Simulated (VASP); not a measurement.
# MgO: molecular dynamics at constant enthalpy

MgO, Fm-3m (no. 225), 216 atoms in the cell. PBE, molecular dynamics; PAW potentials Mg, O (PBE set).

Ensemble: NpH; Starting temperature (K): 700; Forces from: machine-learned force field; Force field trained on: 32 atoms, 2x2x2 mesh.

## Input

INCAR.step1:
```
SYSTEM = MgO
ML_LMLFF = .True.
ML_MODE = run
IBRION = 0
ISYM = 0
ML_OUTBLOCK = 10
TEBEG = 700
TEEND = 700
MDALGO = 3
ISIF = 3
LANGEVIN_GAMMA = 5 5
LANGEVIN_GAMMA_L = 5
PMASS = 500
NSW = 5000
POTIM = 1.0
RANDOM_SEED = 249814 0 0
```

INCAR.step2, as INCAR.step1 but for:
```
- LANGEVIN_GAMMA = 5 5
- LANGEVIN_GAMMA_L = 5
- NSW = 5000
+ LANGEVIN_GAMMA = 0 0
+ LANGEVIN_GAMMA_L = 0
+ NSW = 20000
```

KPOINTS:
```
k-points
0
Gamma
  1 1 1
```

POSCAR.step1:
```
MgO
1.0
   12.5820083562      0.0000000000      0.0000000000
    0.0000000000     12.5820083562      0.0000000000
    0.0000000000      0.0000000000     12.5820083562
Mg O
108 108
Direct
    0.0000000000      0.0000000000      0.0000000000
    0.0000000000      0.0000000000      0.3333333333
    0.0000000000      0.0000000000      0.6666666667
    0.0000000000      0.3333333333      0.0000000000
    0.0000000000      0.3333333333      0.3333333333
    0.0000000000      0.3333333333      0.6666666667
    0.0000000000      0.6666666667      0.0000000000
    0.0000000000      0.6666666667      0.3333333333
    0.0000000000      0.6666666667      0.6666666667
    0.3333333333      0.0000000000      0.0000000000
    0.3333333333      0.0000000000      0.3333333333
    0.3333333333      0.0000000000      0.6666666667
    0.3333333333      0.3333333333      0.0000000000
    0.3333333333      0.3333333333      0.3333333333
    0.3333333333      0.3333333333      0.6666666667
    0.3333333333      0.6666666667      0.0000000000
    0.3333333333      0.6666666667      0.3333333333
    0.3333333333      0.6666666667      0.6666666667
    0.6666666667      0.0000000000      0.0000000000
    0.6666666667      0.0000000000      0.3333333333
    0.6666666667      0.0000000000      0.6666666667
    0.6666666667      0.3333333333      0.0000000000
    0.6666666667      0.3333333333      0.3333333333
    0.6666666667      0.3333333333      0.6666666667
    0.6666666667      0.6666666667      0.0000000000
    0.6666666667      0.6666666667      0.3333333333
    0.6666666667      0.6666666667      0.6666666667
    0.0000000000      0.1666666667      0.1666666667
    0.0000000000      0.1666666667      0.5000000000
    0.0000000000      0.1666666667      0.8333333333
    0.0000000000      0.5000000000      0.1666666667
    0.0000000000      0.5000000000      0.5000000000
    0.0000000000      0.5000000000      0.8333333333
    0.0000000000      0.8333333333      0.1666666667
    0.0000000000      0.8333333333      0.5000000000
    0.0000000000      0.8333333333      0.8333333333
    0.3333333333      0.1666666667      0.1666666667
    0.3333333333      0.1666666667      0.5000000000
    0.3333333333      0.1666666667      0.8333333333
    0.3333333333      0.5000000000      0.1666666667
    0.3333333333      0.5000000000      0.5000000000
    0.3333333333      0.5000000000      0.8333333333
    0.3333333333      0.8333333333      0.1666666667
    0.3333333333      0.8333333333      0.5000000000
    0.3333333333      0.8333333333      0.8333333333
    0.6666666667      0.1666666667      0.1666666667
    0.6666666667      0.1666666667      0.5000000000
    0.6666666667      0.1666666667      0.8333333333
    0.6666666667      0.5000000000      0.1666666667
    0.6666666667      0.5000000000      0.5000000000
    0.6666666667      0.5000000000      0.8333333333
    0.6666666667      0.8333333333      0.1666666667
    0.6666666667      0.8333333333      0.5000000000
    0.6666666667      0.8333333333      0.8333333333
    0.1666666667      0.0000000000      0.1666666667
    0.1666666667      0.0000000000      0.5000000000
    0.1666666667      0.0000000000      0.8333333333
    0.1666666667      0.3333333333      0.1666666667
    0.1666666667      0.3333333333      0.5000000000
    0.1666666667      0.3333333333      0.8333333333
    0.1666666667      0.6666666667      0.1666666667
    0.1666666667      0.6666666667      0.5000000000
    0.1666666667      0.6666666667      0.8333333333
    0.5000000000      0.0000000000      0.1666666667
    0.5000000000      0.0000000000      0.5000000000
    0.5000000000      0.0000000000      0.8333333333
    0.5000000000      0.3333333333      0.1666666667
    0.5000000000      0.3333333333      0.5000000000
    0.5000000000      0.3333333333      0.8333333333
[... 95 lines left out ...]
    0.0000000000      0.0000000000      0.8333333333
    0.0000000000      0.3333333333      0.1666666667
    0.0000000000      0.3333333333      0.5000000000
    0.0000000000      0.3333333333      0.8333333333
    0.0000000000      0.6666666667      0.1666666667
    0.0000000000      0.6666666667      0.5000000000
    0.0000000000      0.6666666667      0.8333333333
    0.3333333333      0.0000000000      0.1666666667
    0.3333333333      0.0000000000      0.5000000000
    0.3333333333      0.0000000000      0.8333333333
    0.3333333333      0.3333333333      0.1666666667
    0.3333333333      0.3333333333      0.5000000000
    0.3333333333      0.3333333333      0.8333333333
    0.3333333333      0.6666666667      0.1666666667
    0.3333333333      0.6666666667      0.5000000000
    0.3333333333      0.6666666667      0.8333333333
    0.6666666667      0.0000000000      0.1666666667
    0.6666666667      0.0000000000      0.5000000000
    0.6666666667      0.0000000000      0.8333333333
    0.6666666667      0.3333333333      0.1666666667
    0.6666666667      0.3333333333      0.5000000000
    0.6666666667      0.3333333333      0.8333333333
    0.6666666667      0.6666666667      0.1666666667
    0.6666666667      0.6666666667      0.5000000000
    0.6666666667      0.6666666667      0.8333333333
    0.0000000000      0.1666666667      0.0000000000
    0.0000000000      0.1666666667      0.3333333333
    0.0000000000      0.1666666667      0.6666666667
    0.0000000000      0.5000000000      0.0000000000
    0.0000000000      0.5000000000      0.3333333333
    0.0000000000      0.5000000000      0.6666666667
    0.0000000000      0.8333333333      0.0000000000
    0.0000000000      0.8333333333      0.3333333333
    0.0000000000      0.8333333333      0.6666666667
    0.3333333333      0.1666666667      0.0000000000
    0.3333333333      0.1666666667      0.3333333333
    0.3333333333      0.1666666667      0.6666666667
    0.3333333333      0.5000000000      0.0000000000
    0.3333333333      0.5000000000      0.3333333333
    0.3333333333      0.5000000000      0.6666666667
    0.3333333333      0.8333333333      0.0000000000
    0.3333333333      0.8333333333      0.3333333333
    0.3333333333      0.8333333333      0.6666666667
    0.6666666667      0.1666666667      0.0000000000
    0.6666666667      0.1666666667      0.3333333333
    0.6666666667      0.1666666667      0.6666666667
    0.6666666667      0.5000000000      0.0000000000
    0.6666666667      0.5000000000      0.3333333333
    0.6666666667      0.5000000000      0.6666666667
    0.6666666667      0.8333333333      0.0000000000
    0.6666666667      0.8333333333      0.3333333333
    0.6666666667      0.8333333333      0.6666666667
```

Commands (each step's output is kept before the next begins):
```
cat potpaw_PBE.64/Mg/POTCAR potpaw_PBE.64/O/POTCAR > POTCAR
cp ../ML_FF ML_FF
cp INCAR.step1 INCAR
cp POSCAR.step1 POSCAR
mpirun -np 8 vasp_std > vasp.out
cp CONTCAR POSCAR
cp ../ML_FF ML_FF
cp INCAR.step2 INCAR
mpirun -np 8 vasp_std > vasp.out
```

## Result

- Mean volume (Å³/atom): 9.906
- Mean temperature (K): 714
- Standard error of the mean temperature (K): 0.1
- Spread of the conserved energy (meV/atom): 0.04
- Standard error of the mean volume (Å³/atom): 0.0011
- Mean pressure (GPa): 0.00
- First-shell coordination: Mg-O 6.0

Course of the run:

| Time (fs) | Temperature (K) | Potential energy less the first (meV/atom) | Conserved energy less the first (meV/atom) | Volume (Å³/atom) |
|---|---|---|---|---|
| 10 | 724 | 0.0 | 0.00 | 9.926 |
| 1520 | 721 | 0.4 | -0.00 | 9.820 |
| 3030 | 702 | 3.0 | 0.00 | 9.871 |
| 4550 | 718 | 0.8 | -0.01 | 9.829 |
| 6230 | 753 | -3.8 | -0.01 | 9.855 |
| 7740 | 718 | 0.8 | -0.00 | 9.787 |
| 9250 | 737 | -1.6 | 0.00 | 9.803 |
| 10760 | 750 | -3.4 | -0.01 | 9.829 |
| 12270 | 668 | 7.4 | 0.01 | 9.890 |
| 13780 | 718 | 0.8 | -0.00 | 9.947 |
| 15460 | 738 | -1.8 | -0.01 | 9.827 |
| 16980 | 721 | 0.4 | -0.01 | 9.824 |
| 18490 | 694 | 4.0 | 0.00 | 9.925 |
| 20000 | 713 | 1.5 | -0.00 | 9.954 |

REPORT:
```
MDALGO =   3
        LANGEVIN_GAMMA =     0.000    0.000
      LANGEVIN_GAMMA_L =     0.000
               SCALING =       0
                 CNEXP =     9.000   14.000
                 PMASS =   500.00000
   LATTICE_CONSTRAINTS =   T T T (X,Y,Z) = 9 degree(s) of freedom
           RANDOM_SEED =            249814                0                0

   original number of atomic DOF:        648
   number of independent constraints:      0
   number of active DOF:                 648

========================================
         MD step No.      10
========================================

   p_b>      0.000    -13.920     10.127     -3.793

   t_b>    700.000    725.290    648.648    724.240

  >Energies
                    E_tot             E_pot             E_kin               EPS                ES
   e_b>   -0.12452943E+04   -0.12657962E+04    0.20501857E+02    0.00000000E+00    0.00000000E+00

           RANDOM_SEED =            249814            13140                0

[... steps left out ...]

========================================
         MD step No.   20000
========================================

   p_b>      0.000    -16.097      9.904     -6.193

   t_b>    700.000    714.214    634.997    713.129

  >Energies
                    E_tot             E_pot             E_kin               EPS                ES
   e_b>   -0.12452944E+04   -0.12654817E+04    0.20187342E+02    0.00000000E+00    0.00000000E+00

           RANDOM_SEED =            249814           280001               26
```

REPORT.step1:
```
MDALGO =   3
        LANGEVIN_GAMMA =     5.000    5.000
      LANGEVIN_GAMMA_L =     5.000
               SCALING =       0
                 CNEXP =     9.000   14.000
                 PMASS =   500.00000
   LATTICE_CONSTRAINTS =   T T T (X,Y,Z) = 9 degree(s) of freedom
           RANDOM_SEED =            249814                0                0

   original number of atomic DOF:        648
   number of independent constraints:      0
   number of active DOF:                 648

  Atomic velocities initialized by STEP_tb

  Lattice velocities initialized by STEP_tb

========================================
         MD step No.      10
========================================

   p_b>      0.000     69.653      6.908     76.561

   t_b>    700.000    437.358   1658.834    454.090

  >Energies
                    E_tot             E_pot             E_kin               EPS                ES
   e_b>   -0.12647661E+04   -0.12776205E+04    0.12854443E+02    0.00000000E+00    0.00000000E+00

           RANDOM_SEED =            249814            14454                0

[... steps left out ...]

========================================
         MD step No.    5000
========================================

   p_b>      0.000    -18.696     10.504     -8.191

   t_b>    700.000    753.917    536.192    750.935

  >Energies
                    E_tot             E_pot             E_kin               EPS                ES
   e_b>   -0.12453552E+04   -0.12666127E+04    0.21257538E+02    0.00000000E+00    0.00000000E+00

           RANDOM_SEED =            249814           571314                6
```

OSZICAR:
```
10 T=   724. E= -.12452943E+04 F= -.12657962E+04 E0= -.12657962E+04  EK= 0.20502E+02 SP= 0.00E+00 SK= 0.00E+00
     20 T=   688. E= -.12452946E+04 F= -.12647745E+04 E0= -.12647745E+04  EK= 0.19480E+02 SP= 0.00E+00 SK= 0.00E+00
     30 T=   677. E= -.12452923E+04 F= -.12644443E+04 E0= -.12644443E+04  EK= 0.19152E+02 SP= 0.00E+00 SK= 0.00E+00
     40 T=   757. E= -.12452964E+04 F= -.12667213E+04 E0= -.12667213E+04  EK= 0.21425E+02 SP= 0.00E+00 SK= 0.00E+00
     50 T=   763. E= -.12452952E+04 F= -.12668844E+04 E0= -.12668844E+04  EK= 0.21589E+02 SP= 0.00E+00 SK= 0.00E+00
     60 T=   711. E= -.12452945E+04 F= -.12654225E+04 E0= -.12654225E+04  EK= 0.20128E+02 SP= 0.00E+00 SK= 0.00E+00
     70 T=   677. E= -.12452931E+04 F= -.12644616E+04 E0= -.12644616E+04  EK= 0.19168E+02 SP= 0.00E+00 SK= 0.00E+00
     80 T=   706. E= -.12452955E+04 F= -.12652728E+04 E0= -.12652728E+04  EK= 0.19977E+02 SP= 0.00E+00 SK= 0.00E+00
     90 T=   710. E= -.12452942E+04 F= -.12653955E+04 E0= -.12653955E+04  EK= 0.20101E+02 SP= 0.00E+00 SK= 0.00E+00
    100 T=   719. E= -.12452952E+04 F= -.12656556E+04 E0= -.12656556E+04  EK= 0.20360E+02 SP= 0.00E+00 SK= 0.00E+00
[... left out ...]
  16920 T=   716. E= -.12452954E+04 F= -.12655566E+04 E0= -.12655566E+04  EK= 0.20261E+02 SP= 0.00E+00 SK= 0.00E+00
  17440 T=   732. E= -.12452949E+04 F= -.12660134E+04 E0= -.12660134E+04  EK= 0.20719E+02 SP= 0.00E+00 SK= 0.00E+00
  17950 T=   675. E= -.12452938E+04 F= -.12643975E+04 E0= -.12643975E+04  EK= 0.19104E+02 SP= 0.00E+00 SK= 0.00E+00
  18460 T=   739. E= -.12452950E+04 F= -.12662231E+04 E0= -.12662231E+04  EK= 0.20928E+02 SP= 0.00E+00 SK= 0.00E+00
  18970 T=   712. E= -.12452960E+04 F= -.12654405E+04 E0= -.12654405E+04  EK= 0.20145E+02 SP= 0.00E+00 SK= 0.00E+00
  19490 T=   636. E= -.12452921E+04 F= -.12633017E+04 E0= -.12633017E+04  EK= 0.18010E+02 SP= 0.00E+00 SK= 0.00E+00
  20000 T=   713. E= -.12452944E+04 F= -.12654817E+04 E0= -.12654817E+04  EK= 0.20187E+02 SP= 0.00E+00 SK= 0.00E+00
```

OSZICAR.step1:
```
10 T=   454. E= -.12647661E+04 F= -.12776205E+04 E0= -.12776205E+04  EK= 0.12854E+02 SP= 0.00E+00 SK= 0.00E+00
     20 T=   208. E= -.12636911E+04 F= -.12695801E+04 E0= -.12695801E+04  EK= 0.58889E+01 SP= 0.00E+00 SK= 0.00E+00
     30 T=   392. E= -.12625990E+04 F= -.12736997E+04 E0= -.12736997E+04  EK= 0.11101E+02 SP= 0.00E+00 SK= 0.00E+00
     40 T=   507. E= -.12618132E+04 F= -.12761732E+04 E0= -.12761732E+04  EK= 0.14360E+02 SP= 0.00E+00 SK= 0.00E+00
     50 T=   525. E= -.12611992E+04 F= -.12760595E+04 E0= -.12760595E+04  EK= 0.14860E+02 SP= 0.00E+00 SK= 0.00E+00
     60 T=   488. E= -.12608796E+04 F= -.12747061E+04 E0= -.12747061E+04  EK= 0.13826E+02 SP= 0.00E+00 SK= 0.00E+00
     70 T=   463. E= -.12607605E+04 F= -.12738686E+04 E0= -.12738686E+04  EK= 0.13108E+02 SP= 0.00E+00 SK= 0.00E+00
     80 T=   494. E= -.12597882E+04 F= -.12737731E+04 E0= -.12737731E+04  EK= 0.13985E+02 SP= 0.00E+00 SK= 0.00E+00
     90 T=   469. E= -.12587830E+04 F= -.12720470E+04 E0= -.12720470E+04  EK= 0.13264E+02 SP= 0.00E+00 SK= 0.00E+00
    100 T=   455. E= -.12576801E+04 F= -.12705718E+04 E0= -.12705718E+04  EK= 0.12892E+02 SP= 0.00E+00 SK= 0.00E+00
[... left out ...]
   4230 T=   709. E= -.12456014E+04 F= -.12656666E+04 E0= -.12656666E+04  EK= 0.20065E+02 SP= 0.00E+00 SK= 0.00E+00
   4360 T=   632. E= -.12493743E+04 F= -.12672607E+04 E0= -.12672607E+04  EK= 0.17886E+02 SP= 0.00E+00 SK= 0.00E+00
   4490 T=   652. E= -.12470834E+04 F= -.12655357E+04 E0= -.12655357E+04  EK= 0.18452E+02 SP= 0.00E+00 SK= 0.00E+00
   4620 T=   672. E= -.12472347E+04 F= -.12662442E+04 E0= -.12662442E+04  EK= 0.19010E+02 SP= 0.00E+00 SK= 0.00E+00
   4740 T=   682. E= -.12456762E+04 F= -.12649796E+04 E0= -.12649796E+04  EK= 0.19303E+02 SP= 0.00E+00 SK= 0.00E+00
   4870 T=   720. E= -.12443453E+04 F= -.12647321E+04 E0= -.12647321E+04  EK= 0.20387E+02 SP= 0.00E+00 SK= 0.00E+00
   5000 T=   751. E= -.12453552E+04 F= -.12666127E+04 E0= -.12666127E+04  EK= 0.21258E+02 SP= 0.00E+00 SK= 0.00E+00
```

Limits: the forces come from a machine-learned force field (ML_FF) trained on 32 atoms, 2x2x2 mesh in a run that isn't shown, not from a calculation at each step.

VASP 6.6.1 took 871 s on 8 cores (Intel Xeon Platinum 8375C @ 2.90GHz (Ice Lake)), a shared host.
